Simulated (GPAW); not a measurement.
# PbSe (Clausthalite) (Fm-3m) in GPAW: notebook

Aim: see how the results for PbSe (Clausthalite) move with the level of theory and the settings. Levels: PBEsol+D4, RPBE+D3(BJ), RPBE+D4. Tasks: relaxation of cell and atoms.

Program: GPAW 26.7.0. These are calculated values, not measurements. Logs are shortened: lines on timing, memory, paths and dates and some standing lists are left out, and cuts for length are marked. The log counts tension as positive stress, the text compression.

## (1) Starting point

Symmetry: Fm-3m, No. 225, cubic system. Conventional cell: a = 6.121 Å, b = 6.121 Å, c = 6.121 Å, α = 90.00°, β = 90.00°, γ = 90.00°. Around Pb (site symmetry m-3m) lie 6 Se at 3.06 Å. Around Se (site symmetry m-3m) lie 6 Pb at 3.06 Å.

## (2) Relaxation of cell and atoms, PBEsol+D4

run.py

```python
from ase.calculators.mixing import SumCalculator
from ase.filters import FrechetCellFilter
from ase.io import read, write
from ase.optimize import BFGS
from dftd4.ase import DFTD4
from gpaw import GPAW, PW, setup_paths

setup_paths.insert(0, '.')

atoms = read('POSCAR')

calc = GPAW(mode=PW(600),
            xc='PBEsol',
            kpts={'size': (8, 8, 8), 'gamma': True},
            occupations={'name': 'fermi-dirac', 'width': 0.05},
            nbands=19,
            convergence={'density': 1e-05, 'forces': 0.0001},
            maxiter=150,
            txt='gpaw.txt')
atoms.calc = SumCalculator([calc, DFTD4(method='pbesol')])
opt = BFGS(FrechetCellFilter(atoms), trajectory='relax.traj', logfile='-')
done = opt.run(fmax=0.05, steps=60)
calc.write('gs.gpw')
write('result.traj', atoms)
print('Converged:', done)
print('Cell:', atoms.cell.cellpar().round(4))
print('Volume:', round(atoms.get_volume(), 4))
print(atoms.get_scaled_positions().round(5))
```

POSCAR

```
PbSe
1.0
    0.0000000000      3.0606500000      3.0606500000
    3.0606500000      0.0000000000      3.0606500000
    3.0606500000      3.0606500000      0.0000000000
Pb Se
1 1
Direct
    0.0000000000      0.0000000000      0.0000000000
    0.5000000000      0.5000000000      0.5000000000
```

Potentials or basis: PAW data sets generated in the run's folder for this functional, pw.

On the command line:

```console
$ gpaw-setup -f PBEsol Pb Se
$ OMP_NUM_THREADS=1 python run.py
```

gpaw.txt:

```text
__  _  _
 | _ |_)|_||  |
 |__||  | ||/\| - 26.7.0

Input parameters:
  mode=PW(ecut=600.0),
  convergence={'density': 1e-05, 'forces': 0.0001},
  kpts=MonkhorstPack(size=(8, 8, 8), gamma=True),
  maxiter=150,
  nbands=19,
  occupations=Occupations(name='fermi-dirac', width=0.05),
  xc=XC(name='PBEsol')

Diagonalizing LCAO Hamiltonian
Converting LCAO to pw mode

                Se

       Pb

Atoms  # Å, Bohr magnetons
|   | symbol |        x |        y |        z |    initial magnetic moments |
|---|--------|----------|----------|----------|-----------------------------|
| 0 |     Pb | 0.000000 | 0.000000 | 0.000000 | ( 0.0000,  0.0000,  0.0000) |
| 1 |     Se | 3.060650 | 3.060650 | 3.060650 | ( 0.0000,  0.0000,  0.0000) |

Unit cell  # Å
| periodic |        x |        y |        z |  lengths |    angles |
|----------|----------|----------|----------|----------|-----------|
|      yes | 0.000000 | 3.060650 | 3.060650 | 4.328413 | 60.000000 |
|      yes | 3.060650 | 0.000000 | 3.060650 | 4.328413 | 60.000000 |
|      yes | 3.060650 | 3.060650 | 0.000000 | 4.328413 | 60.000000 |

Number of symmetries: 48
Symmetry operations  # r_c * U_cc + t_c -> r_c
|    | kind |            matrix            |
|----|------|------------------------------|
|  0 |  σ   |  1, 0, 0,  1, 0,-1,  1,-1, 0 |
|  1 |  C2  |  1, 0, 0,  1,-1, 0,  1, 0,-1 |
|  2 |  E   |  1, 0, 0,  0, 1, 0,  0, 0, 1 |
|  3 |  σ   |  1, 0, 0,  0, 0, 1,  0, 1, 0 |
|  4 |  C4  |  1, 0,-1,  1, 0, 0,  1,-1, 0 |
|  5 |  S6  |  1, 0,-1,  1,-1, 0,  1, 0, 0 |
|  6 |  σ   |  1, 0,-1,  0, 1,-1,  0, 0,-1 |
|  7 |  C3  |  1, 0,-1,  0, 0,-1,  0, 1,-1 |
|  8 |  S6  |  1,-1, 0,  1, 0, 0,  1, 0,-1 |
|  9 |  C4  |  1,-1, 0,  1, 0,-1,  1, 0, 0 |
| 10 |  C3  |  1,-1, 0,  0,-1, 1,  0,-1, 0 |
| 11 |  σ   |  1,-1, 0,  0,-1, 0,  0,-1, 1 |
| 12 |  σ   |  0, 1, 0,  1, 0, 0,  0, 0, 1 |
| 13 |  C4  |  0, 1, 0,  0, 1,-1, -1, 1, 0 |
| 14 |  C3  |  0, 1, 0,  0, 0, 1,  1, 0, 0 |
| 15 |  S6  |  0, 1, 0, -1, 1, 0,  0, 1,-1 |
| 16 |  C2  |  0, 1,-1,  1, 0,-1,  0, 0,-1 |
| 17 |  σ   |  0, 1,-1,  0, 1, 0, -1, 1, 0 |
| 18 |  S4  |  0, 1,-1,  0, 0,-1,  1, 0,-1 |
| 19 |  C4  |  0, 1,-1, -1, 1, 0,  0, 1, 0 |
| 20 |  C3  |  0, 0, 1,  1, 0, 0,  0, 1, 0 |
| 21 |  σ   |  0, 0, 1,  0, 1, 0,  1, 0, 0 |
| 22 |  S6  |  0, 0, 1,  0,-1, 1, -1, 0, 1 |
| 23 |  C4  |  0, 0, 1, -1, 0, 1,  0,-1, 1 |
| 24 |  S4  |  0, 0,-1,  1, 0,-1,  0, 1,-1 |
| 25 |  C3  |  0, 0,-1,  0, 1,-1,  1, 0,-1 |
| 26 |  C2  |  0, 0,-1,  0,-1, 0, -1, 0, 0 |
| 27 |  S6  |  0, 0,-1, -1, 0, 0,  0,-1, 0 |
| 28 |  S4  |  0,-1, 1,  1,-1, 0,  0,-1, 0 |
| 29 |  C4  |  0,-1, 1,  0, 0, 1, -1, 0, 1 |
| 30 |  C2  |  0,-1, 1,  0,-1, 0,  1,-1, 0 |
| 31 |  σ   |  0,-1, 1, -1, 0, 1,  0, 0, 1 |
| 32 |  C3  |  0,-1, 0,  1,-1, 0,  0,-1, 1 |
| 33 |  S6  |  0,-1, 0,  0, 0,-1, -1, 0, 0 |
| 34 |  S4  |  0,-1, 0,  0,-1, 1,  1,-1, 0 |
| 35 |  C2  |  0,-1, 0, -1, 0, 0,  0, 0,-1 |
| 36 |  C2  | -1, 1, 0,  0, 1, 0,  0, 1,-1 |
| 37 |  S6  | -1, 1, 0,  0, 1,-1,  0, 1, 0 |
| 38 |  S4  | -1, 1, 0, -1, 0, 1, -1, 0, 0 |
| 39 |  C3  | -1, 1, 0, -1, 0, 0, -1, 0, 1 |
| 40 |  S6  | -1, 0, 1,  0, 0, 1,  0,-1, 1 |
| 41 |  C2  | -1, 0, 1,  0,-1, 1,  0, 0, 1 |
| 42 |  C3  | -1, 0, 1, -1, 1, 0, -1, 0, 0 |
| 43 |  S4  | -1, 0, 1, -1, 0, 0, -1, 1, 0 |
| 44 |  C2  | -1, 0, 0,  0, 0,-1,  0,-1, 0 |
| 45 |  i   | -1, 0, 0,  0,-1, 0,  0, 0,-1 |
| 46 |  σ   | -1, 0, 0, -1, 1, 0, -1, 0, 1 |
| 47 |  C2  | -1, 0, 0, -1, 0, 1, -1, 1, 0 |
[... 189 lines left out ...]
Gap: 0.155 eV
Transition (v -> c):
  (s=0, k=28, n=9, [0.50, 0.50, 0.50]) -> (s=0, k=28, n=10, [0.50, 0.50, 0.50])
No difference between direct/indirect transitions

Stress tensor  # eV/Ang^3
|         x |         y |         z |
|-----------|-----------|-----------|
|  0.004466 | -0.000000 | -0.000000 |
| -0.000000 |  0.004466 | -0.000000 |
| -0.000000 | -0.000000 |  0.004466 |

Forces  # eV/Ang
|        x |        y |        z |
|----------|----------|----------|
|  0.00000 | -0.00000 | -0.00000 |  # Pb   0
| -0.00000 | -0.00000 |  0.00000 |  # Se   1

Diagonalizing LCAO Hamiltonian
Converting LCAO to pw mode

                Se

       Pb

Atoms  # Å, Bohr magnetons
|   | symbol |         x |         y |         z |    initial magnetic moments |
|---|--------|-----------|-----------|-----------|-----------------------------|
| 0 |     Pb | -0.000000 | -0.000000 | -0.000000 | ( 0.0000,  0.0000,  0.0000) |
| 1 |     Se |  3.053078 |  3.053078 |  3.053078 | ( 0.0000,  0.0000,  0.0000) |

Unit cell  # Å
| periodic |        x |        y |        z |  lengths |    angles |
|----------|----------|----------|----------|----------|-----------|
|      yes | 0.000000 | 3.053078 | 3.053078 | 4.317704 | 59.999999 |
|      yes | 3.053078 | 0.000000 | 3.053078 | 4.317704 | 59.999999 |
|      yes | 3.053078 | 3.053078 | 0.000000 | 4.317704 | 59.999999 |
[... 206 lines left out ...]
Gap: 0.130 eV
Transition (v -> c):
  (s=0, k=64, n=9, [0.50, 0.50, 0.50]) -> (s=0, k=44, n=10, [0.50, 0.00, 0.00])
Direct/indirect transitions are different
Direct gap: 0.130 eV
Transition at: (s=0, k=44, n=9, [0.50, 0.00, 0.00])

Stress tensor  # eV/Ang^3
|         x |         y |         z |
|-----------|-----------|-----------|
|  0.002109 | -0.000000 | -0.000000 |
| -0.000000 |  0.002109 | -0.000000 |
| -0.000000 | -0.000000 |  0.002109 |

Forces  # eV/Ang
|       x |        y |       z |
|---------|----------|---------|
| 0.00000 |  0.00000 | 0.00000 |  # Pb   0
| 0.00000 | -0.00000 | 0.00000 |  # Se   1

Interpolating wave functions to new cell

                Se

       Pb

Atoms  # Å, Bohr magnetons
|   | symbol |         x |        y |         z |    initial magnetic moments |
|---|--------|-----------|----------|-----------|-----------------------------|
| 0 |     Pb | -0.000000 | 0.000000 | -0.000000 | ( 0.0000,  0.0000,  0.0000) |
| 1 |     Se |  3.021038 | 3.021038 |  3.021038 | ( 0.0000,  0.0000,  0.0000) |

Unit cell  # Å
| periodic |        x |        y |        z |  lengths |    angles |
|----------|----------|----------|----------|----------|-----------|
|      yes | 0.000001 | 3.021037 | 3.021037 | 4.272392 | 59.999979 |
|      yes | 3.021037 | 0.000001 | 3.021037 | 4.272392 | 59.999979 |
|      yes | 3.021037 | 3.021037 | 0.000001 | 4.272392 | 59.999979 |
[... 206 lines left out ...]
Gap: 0.015 eV
Transition (v -> c):
  (s=0, k=64, n=9, [0.50, 0.50, 0.50]) -> (s=0, k=44, n=10, [0.50, 0.00, 0.00])
Direct/indirect transitions are different
Direct gap: 0.015 eV
Transition at: (s=0, k=44, n=9, [0.50, 0.00, 0.00])

Stress tensor  # eV/Ang^3
|         x |         y |         z |
|-----------|-----------|-----------|
| -0.008753 | -0.000000 | -0.000000 |
| -0.000000 | -0.008753 | -0.000000 |
| -0.000000 | -0.000000 | -0.008753 |

Forces  # eV/Ang
|        x |       y |        z |
|----------|---------|----------|
| -0.00000 | 0.00000 | -0.00000 |  # Pb   0
| -0.00000 | 0.00000 | -0.00000 |  # Se   1

# Writing to gs.gpw (mode='')
```

It took 97 s on 1 thread of Arm Neoverse V1, shared host; peak memory 0.28 GiB.

What came out:

```yaml
Free_energy: -9.6103 eV
Relaxed_volume: 27.57 Å³/atom
Relaxed_cell: a = 4.272 Å, b = 4.272 Å, c = 4.272 Å, α = 60.00°, β = 60.00°, γ = 60.00°
Space_group_after_relaxing_to_0.05_Å: Fm-3m (No. 225)
Energy_gained_by_relaxing: 6.5 meV/atom
Ionic_steps: 3
Pressure_after_relaxing: 0.1 GPa
Band_gap_on_the_k_mesh: 0.02 eV, direct
Dispersion_energy_per_atom: -0.240 eV
```

The path:
```csv
step,energy change (eV),largest force (eV/Å),pressure (GPa),volume (Å³)
1,0.0000,0.0000,-1.94,57.34
2,-0.0046,0.0000,-1.58,56.92
3,-0.0130,0.0000,0.08,55.14
```

Final structure:
```yaml
crystal:
  lattice:
    - [0.00000, 3.02104, 3.02104]
    - [3.02104, 0.00000, 3.02104]
    - [3.02104, 3.02104, 0.00000]
  atoms:
    - { symbol: Pb, position: [0.00000, 0.00000, 0.00000] }
    - { symbol: Se, position: [0.50000, 0.50000, 0.50000] }
```

Caveat: the real-space grid changes only in steps as the cell moves; spin-orbit coupling is left out, which as a rule narrows the gap of such compounds by several tenths of an eV.

## (3) Relaxation of cell and atoms, RPBE+D3(BJ)

run.py

```python
from ase import Atoms
from ase.calculators.mixing import SumCalculator
from ase.filters import FrechetCellFilter
from ase.io import write
from ase.optimize import BFGS
from dftd3.ase import DFTD3
from gpaw import GPAW, PW

atoms = Atoms(['Pb', 'Se'],
              cell=[[0.0, 3.06065, 3.06065],
                    [3.06065, 0.0, 3.06065],
                    [3.06065, 3.06065, 0.0]],
              scaled_positions=[[0.0, 0.0, 0.0],
                                [0.5, 0.5, 0.5]],
              pbc=True)

calc = GPAW(mode=PW(600),
            xc='RPBE',
            kpts={'size': (8, 8, 8), 'gamma': True},
            occupations={'name': 'fermi-dirac', 'width': 0.05},
            nbands=19,
            convergence={'density': 1e-05, 'forces': 0.0001},
            maxiter=150,
            txt='gpaw.txt')
atoms.calc = SumCalculator([calc, DFTD3(method='rpbe', damping='d3bj')])
opt = BFGS(FrechetCellFilter(atoms), trajectory='relax.traj', logfile='-')
done = opt.run(fmax=0.01, steps=100)
calc.write('gs.gpw')
write('result.traj', atoms)
print('Converged:', done)
print('Cell:', atoms.cell.cellpar().round(4))
print('Volume:', round(atoms.get_volume(), 4))
print(atoms.get_scaled_positions().round(5))
```

Potentials or basis: the program's PAW data sets (release 1.2.1) made for this functional, pw.

On the command line:

```console
$ OMP_NUM_THREADS=1 python run.py
```

It took 90 s on 1 thread of Arm Neoverse V1, shared host; peak memory 0.23 GiB.

It converged, with:

| Quantity | Value |
| --- | --- |
| Free energy | -11.5477 eV |
| Relaxed volume | 23.59 Å³/atom |
| Relaxed cell | a = 4.056 Å, b = 4.056 Å, c = 4.056 Å, α = 60.00°, β = 60.00°, γ = 60.00° |
| Space group after relaxing (to 0.05 Å) | Fm-3m (No. 225) |
| Energy gained by relaxing | 200.3 meV/atom |
| Ionic steps | 5 |
| Pressure after relaxing | 0.0 GPa |
| Band gap on the k mesh | 0.56 eV, direct |
| Dispersion energy per atom | -2.286 eV |

The path:
```
step  energy change (eV)  largest force (eV/Å)  pressure (GPa)  volume (Å³)
   1              0.0000                0.0000          -10.52        57.34
   2             -0.1392                0.0000           -9.13        55.07
   3             -0.3729                0.0000            4.32        45.02
   4             -0.3993                0.0000           -0.82        47.62
   5             -0.4006                0.0000           -0.05        47.18
```

Final structure:
```yaml
crystal:
  lattice:
    - [0.00000, 2.86796, 2.86796]
    - [2.86796, 0.00000, 2.86796]
    - [2.86796, 2.86796, 0.00000]
  atoms:
    - { symbol: Pb, position: [0.00000, 0.00000, 0.00000] }
    - { symbol: Se, position: [0.50000, 0.50000, 0.50000] }
```

Levels at points of the mesh, in eV from the valence-band top:
| k point | band 6 | band 7 | band 8 | band 9 | band 10 | band 11 | band 12 | band 13 | band 14 | band 15 |
| --- | --- | --- | --- | --- | --- | --- | --- | --- | --- | --- |
| (0.00, 0.00, 0.00) | -15.25 | -5.59 | -2.67 | -2.67 | -2.67 | 5.36 | 5.36 | 5.36 | 6.26 | 6.26 |
| (0.50, 0.50, 0.00) | -12.86 | -7.47 | -6.58 | -4.40 | -4.40 | 3.04 | 6.63 | 6.63 | 7.16 | 11.97 |
| (0.50, 0.50, 0.50) | -13.66 | -9.86 | -2.07 | -2.07 | 0.00 | 0.56 | 1.39 | 1.39 | 9.07 | 10.21 |

Caveat: the real-space grid changes only in steps as the cell moves; the volume moved by over 15 % at a fixed basis, so the end points are rough; spin-orbit coupling is left out, which as a rule narrows the gap of such compounds by several tenths of an eV; the volume moved by -18 % from the deposited cell, more than functionals usually miss.

## (4) Relaxation of cell and atoms, RPBE+D4

run.py

```python
from ase.calculators.mixing import SumCalculator
from ase.filters import FrechetCellFilter
from ase.io import read, write
from ase.optimize import FIRE
from dftd4.ase import DFTD4
from gpaw import GPAW, PW

atoms = read('PbSe.xyz')

calc = GPAW(mode=PW(600),
            xc='RPBE',
            kpts={'size': (8, 8, 8), 'gamma': True},
            occupations={'name': 'fermi-dirac', 'width': 0.05},
            nbands=19,
            convergence={'density': 1e-05, 'forces': 0.0001},
            maxiter=150,
            txt='gpaw.txt')
atoms.calc = SumCalculator([calc, DFTD4(method='rpbe')])
opt = FIRE(FrechetCellFilter(atoms), trajectory='relax.traj', logfile='-')
done = opt.run(fmax=0.01, steps=100)
calc.write('gs.gpw')
write('result.traj', atoms)
print('Converged:', done)
print('Cell:', atoms.cell.cellpar().round(4))
print('Volume:', round(atoms.get_volume(), 4))
print(atoms.get_scaled_positions().round(5))
```

PbSe.xyz

```xyz
2
Lattice="0.0000000000 3.0606500000 3.0606500000 3.0606500000 0.0000000000 3.0606500000 3.0606500000 3.0606500000 0.0000000000" Properties=species:S:1:pos:R:3 pbc="T T T"
Pb     0.0000000000      0.0000000000      0.0000000000
Se     3.0606500000      3.0606500000      3.0606500000
```

On the command line:

```console
$ OMP_NUM_THREADS=1 python run.py
```

Wall time 19 s (1 thread of Arm Neoverse V1, shared host); peak memory 0.17 GiB.

The run converged. Its results:

```
Free energy                : -9.1345 eV
Pressure after relaxing    : 0.1 GPa
Band gap on the k mesh     : 0.32 eV, direct
Dispersion energy per atom : -0.727 eV
```

Final structure:
```xyz
2
Lattice="0.0000 3.0606 3.0606 3.0606 0.0000 3.0606 3.0606 3.0606 0.0000" Properties=species:S:1:pos:R:3 pbc="T T T"
Pb    0.0000    0.0000    0.0000
Se    3.0606    3.0606    3.0606
```

Levels at points of the mesh, in eV from the valence-band top:
| k point | band 7 | band 8 | band 9 | band 10 | band 11 | band 12 | band 13 | band 14 |
| --- | --- | --- | --- | --- | --- | --- | --- | --- |
| (0.00, 0.00, 0.00) | -6.23 | -1.94 | -1.94 | -1.94 | 4.69 | 4.69 | 4.69 | 6.52 |
| (0.50, 0.50, 0.00) | -7.31 | -5.01 | -3.28 | -3.28 | 3.74 | 5.59 | 5.59 | 6.05 |
| (0.50, 0.50, 0.50) | -8.76 | -1.53 | -1.53 | 0.00 | 0.32 | 1.67 | 1.67 | 8.64 |

Caveat: the relaxation stopped at its first step, so nothing moved; the real-space grid changes only in steps as the cell moves; spin-orbit coupling is left out, which as a rule narrows the gap of such compounds by several tenths of an eV.

## (5) Overview

| level | potentials or basis | optimizer | fmax | max steps | gap on the mesh (eV) | pressure (GPa) | relaxed volume (Å³/atom) |
| --- | --- | --- | --- | --- | --- | --- | --- |
| PBEsol+D4 | PAW data sets generated in the run's folder for this functional, pw | BFGS | 0.05 eV/Å | 60 | 0.02 | 0.1 | 27.57 |
| RPBE+D3(BJ) | the program's PAW data sets (release 1.2.1) made for this functional, pw | BFGS | 0.01 eV/Å | 100 | 0.56 | 0.0 | 23.59 |
| RPBE+D4 | the program's PAW data sets (release 1.2.1) made for this functional, pw | FIRE | 0.01 eV/Å | 100 | 0.32 | 0.1 | - |

Alike in all rows: task relaxation of cell and atoms; no spin polarisation; cell relaxed; k mesh 8 × 8 × 8; cutoff (eV) 600; smearing fermi-dirac 0.05 eV.

Caveats: the real-space grid changes only in steps as the cell moves; spin-orbit coupling is left out, which as a rule narrows the gap of such compounds by several tenths of an eV; the volume moved by over 15 % at a fixed basis, so the end points are rough (some runs); the volume moved by -18 % from the deposited cell, more than functionals usually miss (some runs); the relaxation stopped at its first step, so nothing moved (some runs).

Total energies depend on the potentials used, so only differences within one code and one set of settings carry meaning.

## (6) How close it comes

Step 2. The cell as given is a measured one (28.67 Å³/atom); PBEsol+D4 puts the equilibrium volume -3.8 % from it, thermal expansion not counted.

Step 3. The cell as given is a measured one (28.67 Å³/atom); RPBE+D3(BJ) puts the equilibrium volume -17.7 % from it, thermal expansion not counted.

Step 4. The cell as given is a measured one (28.67 Å³/atom); RPBE+D4 puts the equilibrium volume +0.0 % from it, thermal expansion not counted.
